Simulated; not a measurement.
**Ti2Co: a faulty run and its cure**

The input below was meant for crystalline Ti2Co, with PBEsol, plane waves and PAW.

```yaml
crystal:
  lattice:
    - [0.0, 3.365, 3.365]
    - [3.365, 0.0, 3.365]
    - [3.365, 3.365, 0.0]
  atoms:
    - { symbol: Ti, position: [0.125, 0.125, 0.125] }
    - { symbol: Ti, position: [0.625, 0.125, 0.125] }
    - { symbol: Ti, position: [0.125, 0.125, 0.625] }
    - { symbol: Ti, position: [0.125, 0.625, 0.125] }
    - { symbol: Co, position: [0.5, 0.5, 0.5], spin: 0.59 }
    - { symbol: Co, position: [0.75, 0.75, 0.75], spin: 0.59 }
basis:
  ecutwfc: 420
kpoints:
  mp_grid: { grid: [10, 10, 10] }
hamiltonian:
  xc: pbesol
scf:
  occupations: { method: gaussian, width: 0.1 }
  max_iter: 2
  convergence: { accept_max_iter: true }
  initial_density: { chi_scale: 0, normalization: atom }
output:
  forces: true
  stress: true
  eigenvalues: true
  populations: true
magnetization:
  spin_polarized: true
```

Command:

```bash
dft run input.yaml --threads 1 --pin off --max-ram 2560MiB --backend cpu --events-out ev --progress --plain --runs-dir out
```

Output, shortened (HF is the Harris–Foulkes energy, dr2 the density residual in eV):

```text
Warning: output.stress: scf.convergence.accept_max_iter lets an SCF close with its threshold on dr2 unmet. What such a close leaves in the stress no threshold then bounds, and a free energy that looks settled does not show it. To mend it, remove scf.convergence.accept_max_iter
Pseudopotential: Ti, paw, valence charge 12, recommended cutoff 420 eV (normal)
Pseudopotential: Co, paw, valence charge 17, recommended cutoff 420 eV (normal)
Crystal: 6 atoms, lattice volume = 76.205 Å³
Basis set: ecut = 420 eV, 1459 PW (Γ), exchange–correlation on 64×64×64 points (8 copies of the dense FFT grid, shifted against one another)
Bands: 50, of which v1, the nominal top of the filled ones, is band 41 counted from 1 (40 counted from 0)
Symmetry: 48 space group operations
Space group: Fd-3m (ITA 227), of the structure as read, at distance tolerance 4.2e-5 Å
k-points: 47 of 1000
PAW frozen core: Ti, regenerated for the run's functional, and the local potential with it (the file was generated under x = pbe(κ = 0.804, μ = 0.2195), c = pbe(β = 0.0667))
PAW frozen core: Co, regenerated for the run's functional, and the local potential with it (the file was generated under x = pbe(κ = 0.804, μ = 0.2195), c = pbe(β = 0.0667))
Initial density: superposition of atomic densities
Starting moments: Σ|m| = 1.18 μB on 2 of 6 sites
SCF iter   1: HF=-20081.995049 eV  Δρ=1.55e-1 (↑3.22e-2 ↓1.55e-1) dr2=2.35e1  dr2_m=3.27e0  M=2.709 μB ∫|m|=3.101 μB
spin=Collinear: Kerker preconditioning applied to the charge; magnetization (m = ρ↑ − ρ↓) channel mixes plain (no charge-response kernel on spin).
SCF iter   2: F=-20041.908568 eV  HF=-20081.107740 eV  Δρ=1.64e-1 (↑9.25e-2 ↓1.64e-1) dr2=4.10e1  dr2_m=1.01e0  M=0.430 μB ∫|m|=0.788 μB
stopped at the declared iteration budget: scf.max_iter = 2 spent with dr2 = 4.1e1 eV against the standard gate 1.0e-7 eV (scf.convergence.accept_max_iter; the run is reported unconverged — every observable carries the unconverged density's error)
SCF 1 stopped at its iteration budget after 2 iterations (unconverged): F = -20041.908568 eV  dr2 = 4.10e1
SCF stopped at the declared iteration budget after 2 iterations (unconverged)
Magnetization: 0.4301 μB (41.2151 up, 40.7849 down)
Absolute magnetization: 0.7998 μB (∫|ρ↑−ρ↓|, with the PAW one-centre terms)
Per-site moments (μB) at R_I (Å): [(-0.0061, 0.9815), (-0.0061, 0.9815), (-0.0061, 0.9815), (-0.0061, 0.9815), (0.2818, 1.1509), (0.2818, 1.1509)]
Free energy (F): -20041.908568 eV
E sigma→0 (E₀):  -20041.888049 eV
Entropy (-TS):   -0.041038 eV (-6.840 meV/atom)
Fermi energy:    17.055088 eV
--- Forces (eV/Å), atoms counted from 1 ---
  atom   1  Ti    -0.00000000     0.00000000     0.00000000
  atom   2  Ti    -0.00000000    -0.00000000    -0.00000000
  atom   3  Ti    -0.00000000    -0.00000000     0.00000000
  atom   4  Ti    -0.00000000    -0.00000000     0.00000000
  atom   5  Co     0.00000000    -0.00000000    -0.00000000
  atom   6  Co    -0.00000000     0.00000000    -0.00000000
--- Stress (GPa, compression-positive) ---
       72.705829      -0.000000       0.000000
        0.000000      72.705829       0.000000
        0.000000      -0.000000      72.705829
  P = ⅓ Tr σ = 72.7058 GPa (727.058 kbar)
```

**Question.** What is the cause?
A. Fixed occupations on a metal
B. An unconverged density accepted at the iteration limit
C. A total moment locked at a wrong value
D. Two atoms' positions swapped
E. A functional's name that the program doesn't know

**Answer.** B. The numbers come from a density that isn't self-consistent. The cure is a higher limit and no acceptance.

Mended input, as a difference (which also takes the starting density and starting moments of the reference run):

```diff
 crystal:
   atoms:
-    - { symbol: Co, position: [0.5, 0.5, 0.5], spin: 0.59 }
-    - { symbol: Co, position: [0.75, 0.75, 0.75], spin: 0.59 }
+    - { symbol: Co, position: [0.5, 0.5, 0.5], spin: 0.65 }
+    - { symbol: Co, position: [0.75, 0.75, 0.75], spin: 0.65 }
 scf:
-  max_iter: 2
-  convergence: { accept_max_iter: true }
-  initial_density: { chi_scale: 0, normalization: atom }
```

With the mended input the run converges and gives site moments (μB) Co +0.54 (×2), no gap.

The mended run took 56 s on 1 thread of Intel(R) Xeon(R) Processor @ 2.70GHz, on a shared host, peak memory 0.61 GiB.